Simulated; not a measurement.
Ba₂SrV₂O₈: a ladder of calculations

Cell of run 1: a Materials Project structure (computed, not necessarily an observed phase), atoms as given.

Space group R3m:H (No. 160); a = 5.8480, c = 21.1592 Å, γ = 120.00°.

| site | Wyckoff | site symmetry | x | y | z |
| --- | --- | --- | --- | --- | --- |
| Ba1 | 3a | 3m | 0.0000 | 0.0000 | 0.2039 |
| Ba2 | 3a | 3m | 0.0000 | 0.0000 | 0.0002 |
| Sr | 3a | 3m | 0.0000 | 0.0000 | 0.7950 |
| V4 | 3a | 3m | 0.0000 | 0.0000 | 0.5927 |
| V5 | 3a | 3m | 0.0000 | 0.0000 | 0.4081 |
| O6 | 3a | 3m | 0.0000 | 0.0000 | 0.6753 |
| O7 | 3a | 3m | 0.0000 | 0.0000 | 0.3266 |
| O8 | 9b | .m | 0.1622 | 0.3243 | 0.5641 |
| O11 | 9b | .m | 0.8371 | 0.6742 | 0.4353 |

One atom of each set is listed; the run and its k-mesh use a cell of 13 atoms with edges of 7.82, 7.82, 7.82 Å.

All runs are DFT with the program (plane waves and PAW, scalar-relativistic unless spin–orbit coupling is named, Γ-centred meshes, Fermi–Dirac smearing where given) in this cell.

Run 1: PBE, atoms as given; 420 eV, 5×5×5 k-points, smearing 0.02 eV.
Run 2: r2SCAN, atoms as given; 500 eV, 5×5×5 k-points, smearing 0.02 eV.
Run 3: PBE with spin–orbit coupling, atoms as given; 420 eV, 5×5×5 k-points, smearing 0.02 eV.

```json
{"run": "1", "Ba1 V_zz (η)": "-11.76 (0.00)", "Ba2 V_zz (η)": "-19.37 (0.00)", "Sr V_zz (η)": "-6.47 (0.00)", "O8 V_zz (η)": "-2.00 (0.65)", "O11 V_zz (η)": "-2.20 (0.05)"}
{"run": "2", "Ba1 V_zz (η)": "-12.13 (0.00)", "Ba2 V_zz (η)": "-20.2 (0.00)", "Sr V_zz (η)": "-6.69 (0.00)", "O8 V_zz (η)": "-2.16 (0.84)", "O11 V_zz (η)": "-2.40 (0.19)"}
{"run": "3", "Ba1 V_zz (η)": "?", "Ba2 V_zz (η)": "?", "Sr V_zz (η)": "?", "O8 V_zz (η)": "?", "O11 V_zz (η)": "?"}
```

V_zz in 10²¹ V/m²; 5 of the 9 sets of like atoms are followed.

(1) Estimate the row of run 3.

Results:

(1) Ba1: -11.81 (0.00); Ba2: -19.42 (0.00); Sr: -6.47 (0.00); O8: -2.00 (0.65); O11: -2.20 (0.05). It lies nearest to run 1, from whose tensors on these sites it differs by 0.05 at most (largest principal value of the difference, on Ba2). Taken one at a time, the functional (r2SCAN with its higher cutoff) moves the tensors on these sites by up to 0.81 (largest principal value of the change, on Ba2), spin–orbit coupling by 0.05 (Ba2).

In runs 1, 2, 3 the atoms aren't at the calculated equilibrium (largest force 0.81, 1.2, 0.81 eV/Å). The cell isn't the equilibrium one in run 2 (calculated pressure -7 GPa), and the entry's cell may itself be off.

Run times: 3 timed runs behind this (inputs of 13 atoms) took 35 s to 5.3 min of wall time each, on one thread of Arm Neoverse V2. Launch command: `dft run input.yaml --threads 1 --pin off --max-ram 2560MiB --backend cpu --events-out ev --progress --plain --runs-dir out`. The hosts were shared, so the times are rough. The program was a development build.
